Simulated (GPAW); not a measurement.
# BaO2 (I4/mmm) in GPAW: single point with LDA

Aim: the single point of BaO2 with LDA.

Program: GPAW 26.7.0. These are calculated values, not measurements. Logs are shortened: lines on timing, memory, paths and dates and some standing lists are left out, and cuts for length are marked. The log counts tension as positive stress, the text compression.

## (1) Starting point

Symmetry: I4/mmm, No. 139, tetragonal system. Conventional cell: a = 3.802 Å, b = 3.802 Å, c = 6.779 Å, α = 90.00°, β = 90.00°, γ = 90.00°. Around Ba (site symmetry 4/mmm) lie 10 O at 2.65 to 2.79 Å. O (site symmetry 4mm) is surrounded by 1 O at 1.48 Å.

## (2) Single point, LDA

run.py reads:

```python
from ase import Atoms
from ase.dft.bandgap import bandgap
from ase.io import write
from ase.units import GPa
from gpaw import GPAW, PW

atoms = Atoms(['Ba', 'O', 'O'],
              cell=[[-1.9008, 1.9008, 3.3893],
                    [1.9008, -1.9008, 3.3893],
                    [1.9008, 1.9008, -3.3893]],
              scaled_positions=[[0.0, 0.0, 0.0],
                                [0.6093, 0.6093, 0.0],
                                [0.3907, 0.3907, 0.0]],
              pbc=True)

calc = GPAW(mode=PW(600),
            xc='LDA',
            kpts={'size': (8, 8, 8), 'gamma': True},
            occupations={'name': 'fermi-dirac', 'width': 0.05},
            nbands=21,
            maxiter=120,
            txt='gpaw.txt')
atoms.calc = calc
energy = atoms.get_potential_energy()
forces = atoms.get_forces()
stress = atoms.get_stress()
calc.write('gs.gpw')
write('result.traj', atoms)
print(f'Energy: {energy:.6f} eV')
print('Forces (eV/A):')
print(forces.round(4))
print('Stress (GPa):', (stress / GPa).round(3))
print('Fermi level:', round(calc.get_fermi_level(), 4), 'eV')
print(f'Gap: {bandgap(calc)[0]:.4f} eV, direct: {bandgap(calc, direct=True)[0]:.4f} eV')
```

Potentials or basis: the program's PAW data sets (release 1.2.1) made for this functional, pw.

The run is started by

```console
OMP_NUM_THREADS=1 python run.py
```

gpaw.txt:

```text
__  _  _
 | _ |_)|_||  |
 |__||  | ||/\| - 26.7.0

Input parameters:
  mode=PW(ecut=600.0),
  kpts=MonkhorstPack(size=(8, 8, 8), gamma=True),
  maxiter=120,
  nbands=21,
  occupations=Occupations(name='fermi-dirac', width=0.05),
  xc=XC(name='LDA')

Diagonalizing LCAO Hamiltonian
Converting LCAO to pw mode

       O

       O

       Ba

Atoms  # Å, Bohr magnetons
|   | symbol |        x |         y |        z |    initial magnetic moments |
|---|--------|----------|-----------|----------|-----------------------------|
| 0 |     Ba | 0.000000 |  0.000000 | 0.000000 | ( 0.0000,  0.0000,  0.0000) |
| 1 |      O | 0.000000 | -0.000000 | 4.130201 | ( 0.0000,  0.0000,  0.0000) |
| 2 |      O | 0.000000 | -0.000000 | 2.648399 | ( 0.0000,  0.0000,  0.0000) |

Unit cell  # Å
| periodic |         x |         y |         z |  lengths |     angles |
|----------|-----------|-----------|-----------|----------|------------|
|      yes | -1.900800 |  1.900800 |  3.389300 | 4.325903 | 127.868841 |
|      yes |  1.900800 | -1.900800 |  3.389300 | 4.325903 | 127.868841 |
|      yes |  1.900800 |  1.900800 | -3.389300 | 4.325903 |  76.837597 |

Number of symmetries: 16
Symmetry operations  # r_c * U_cc + t_c -> r_c
|    | kind |            matrix            |
|----|------|------------------------------|
|  0 |  σ   |  1, 1, 1,  0, 0,-1,  0,-1, 0 |
|  1 |  C4  |  1, 1, 1,  0, 0,-1, -1, 0, 0 |
|  2 |  E   |  1, 0, 0,  0, 1, 0,  0, 0, 1 |
|  3 |  σ   |  1, 0, 0,  0, 1, 0, -1,-1,-1 |
|  4 |  σ   |  0, 1, 0,  1, 0, 0,  0, 0, 1 |
|  5 |  C2  |  0, 1, 0,  1, 0, 0, -1,-1,-1 |
|  6 |  C2  |  0, 0, 1, -1,-1,-1,  1, 0, 0 |
|  7 |  S4  |  0, 0, 1, -1,-1,-1,  0, 1, 0 |
|  8 |  C4  |  0, 0,-1,  1, 1, 1,  0,-1, 0 |
|  9 |  σ   |  0, 0,-1,  1, 1, 1, -1, 0, 0 |
| 10 |  σ   |  0,-1, 0, -1, 0, 0,  1, 1, 1 |
| 11 |  C2  |  0,-1, 0, -1, 0, 0,  0, 0,-1 |
| 12 |  C2  | -1, 0, 0,  0,-1, 0,  1, 1, 1 |
| 13 |  i   | -1, 0, 0,  0,-1, 0,  0, 0,-1 |
| 14 |  S4  | -1,-1,-1,  0, 0, 1,  1, 0, 0 |
| 15 |  C2  | -1,-1,-1,  0, 0, 1,  0, 1, 0 |

BZ-sampling:
  Number of BZ points: 512
  Number of IBZ points: 59

  Monkhorst-Pack size: [8, 8, 8]
  Monkhorst-Pack shift: [0.0625, 0.0625, 0.0625]

K-points  # in reciprocal-cell coordinates
|     |                                coordinates |     weight |
|-----|--------------------------------------------|------------|
|   0 | (  0.00000000,   0.00000000,   0.00000000) | 0.00195312 |
|   1 | (  0.12500000,  -0.12500000,   0.00000000) | 0.00781250 |
|   2 | (  0.12500000,  -0.12500000,   0.12500000) | 0.00781250 |
|   3 | (  0.12500000,   0.00000000,   0.00000000) | 0.01562500 |
|   4 | (  0.12500000,   0.12500000,  -0.12500000) | 0.00390625 |
|   5 | (  0.25000000,  -0.25000000,   0.00000000) | 0.00781250 |
|   6 | (  0.25000000,  -0.25000000,   0.12500000) | 0.01562500 |
|   7 | (  0.25000000,  -0.25000000,   0.25000000) | 0.00781250 |
|   8 | (  0.25000000,  -0.12500000,   0.00000000) | 0.03125000 |
|   9 | (  0.25000000,  -0.12500000,   0.12500000) | 0.01562500 |
| ... |                                            |            |
|  58 | (  0.50000000,   0.50000000,   0.50000000) | 0.00195312 |

Plane wave coefficients: 1661
Cutoff: 600.0 eV

Spin-components: 1 (collinear spins)
Bands:           21
Projectors:      16
Spin-degeneracy: 2
Datatype:        complex128

Parallelization:
  kpt:    1
  domain: 1
  band:   1

Density:
  Valence electrons: 22.0
  Components: 1
  Grid points: [25 25 25]
  Charge: 0.0  # |e|

Potential:
  Grid points: [25 25 25]

species:
  Ba:
    name:    Barium
    Z:       56.0
    valence: 10
    core:    46
    charge:  0.0  # [|e|]
    compensation charges:
      type: gauss
      rc: 0.37  # [Å]
      lmax: 2
    cutoffs:
      filter: 2.06  # [Å]
      core: 2.33  # [Å]
    projectors
    | kind |    occ | energy [eV] | rcut [Å] |
    |------|--------|-------------|----------|
    |   5s |  2.000 |     -33.774 |    1.164 |
    |   6s |  2.000 |      -3.346 |    1.164 |
    |   5p |  6.000 |     -18.813 |    1.164 |
    |    p |        |       0.000 |    1.164 |
    |    d |        |       0.000 |    1.164 |
    |    d |        |      27.211 |    1.164 |

    Using partial waves for Ba as LCAO basis

  O:
    name:    Oxygen
    Z:       8.0
    valence: 6
    core:    2
    charge:  0.0  # [|e|]
    compensation charges:
      type: gauss
      rc: 0.21  # [Å]
      lmax: 2
    cutoffs:
      filter: 1.17  # [Å]
      core: 0.83  # [Å]
    projectors
    | kind |    occ | energy [eV] | rcut [Å] |
    |------|--------|-------------|----------|
    |   2s |  2.000 |     -23.752 |    0.688 |
    |   2p |  4.000 |      -9.195 |    0.598 |
    |    s |        |       3.459 |    0.688 |
    |    p |        |      18.016 |    0.598 |
    |    d |        |       0.000 |    0.619 |

    Using partial waves for O as LCAO basis

Reference energy: -225163.589689  # eV

eigensolver:
  PPCG
  Converge bands: occupied
  niter=2

density mixing:
  MSR1-Mixer
  Pratt-step length: 0.05
  Maximum mixing coefficient: 0.75
  Old densities: 10
  SVD Regularization: 0.005
  Good broyden scale: 1.0
  Trust region scale: 1.0
  Backstep threshold: 4.0
  History deletion threshold: 6.0
  Fourier metric: weight=20.0, sigma=0.015

occupation numbers:
  Fermi-Dirac:
    width: 0.0500  # eV

poisson solver:
  ecut: 4800.0  # eV

xc functional:
  name: None

convergence criteria:
- Maximum [total energy] change in last 3 cyles: 0.0005 eV / valence electron
- Maximum integral of absolute [dens]ity change: 0.0001 electrons / valence electron
- Maximum integral of absolute [eigenst]ate change: 4e-08 eV^2 / valence electron
maximum number of iterations: 120

SCF iterations
|iter     | |      energy | eigst |  dens |
|---------|-|-------------|-------|-------|
|iter:   1| |  -20.941055 | +0.37 |       |
|iter:   2| |  -20.735394 | -1.82 | -1.01 |
|iter:   3| |  -19.862208 | -1.69 | -1.05 |
|iter:   4| |  -19.820747 | -2.94 | -1.59 |
|iter:   5| |  -19.817217 | -3.70 | -2.09 |
|iter:   6| |  -19.817127c| -5.05 | -2.83 |
|iter:   7| |  -19.817132c| -6.30 | -3.34 |
|iter:   8| |  -19.817132c| -7.69c| -4.02c|

Converged in 8 steps
Energy contributions relative to reference atoms: (reference = -225163.589689)

Energy contributions:
  Kinetic:          16.284982
  Coulomb:         -14.017635
  Zero:              0.271193
  External:          0.000000
  Xc:              -22.355673
  Entropy:          -0.000000
  Spinorbit:         0.000000
  ----------------------------
  Free energy:     -19.817132
  Extrapolated:    -19.817132

dipole moment: (-11.463859, -11.463859, -20.441108)  # |e|*Ang

Fermi level: 7.941
Eigenvalues  # (at kpt = [0.000, 0.000, 0.000])
| band index |      eig [eV] | occ [0-2] |
|------------|---------------|-----------|
|          0 |       -19.313 |     2.000 |
|        ... |               |           |
|          3 |        -3.984 |     2.000 |
|          4 |        -3.984 |     2.000 |
|          5 |        -3.983 |     2.000 |
|          6 |         0.490 |     2.000 |
|          7 |         3.384 |     2.000 |
|          8 |         3.384 |     2.000 |
[... 8 lines left out ...]
|         17 |        14.766 |     0.000 |
|         18 |        15.953 |     0.000 |
|        ... |               |           |
|         20 |        26.524 |     0.000 |

Gap: 1.972 eV
Transition (v -> c):
  (s=0, k=58, n=10, [0.50, 0.50, 0.50]) -> (s=0, k=58, n=11, [0.50, 0.50, 0.50])
No difference between direct/indirect transitions

Forces  # eV/Ang
|        x |        y |        z |
|----------|----------|----------|
|  0.00000 | -0.00000 |  0.00000 |  # Ba   0
| -0.00000 |  0.00000 | -0.43682 |  # O    1
|  0.00000 | -0.00000 |  0.43682 |  # O    2

Stress tensor  # eV/Ang^3
|        x |         y |         z |
|----------|-----------|-----------|
| 0.045637 |  0.000000 |  0.000000 |
| 0.000000 |  0.045637 | -0.000000 |
| 0.000000 | -0.000000 |  0.051154 |

# Writing to gs.gpw (mode='')
```

Run time: 35 s. Hardware: 1 thread of Arm Neoverse V1, shared host; peak memory 0.19 GiB.

What came out:

* Free energy: -19.8171 eV
* Pressure: -7.6 GPa
* Largest force: 0.437 eV/Å
* Band gap on the k mesh: 1.97 eV, direct

Forces in eV/Å, atoms in the order of the input:
```
Ba   0.000  0.000  0.000
O    0.000  0.000 -0.437
O    0.000  0.000  0.437
```

Stress tensor (GPa, compression positive):
```
-7.31  0.00  0.00
 0.00 -7.31  0.00
 0.00  0.00 -8.20
```

Caveat: the cutoff is short for stress and forces, so pressures can be off by a GPa or more; spin-orbit coupling is left out, which moves the levels of the heavy elements. A k mesh can miss the band edges.
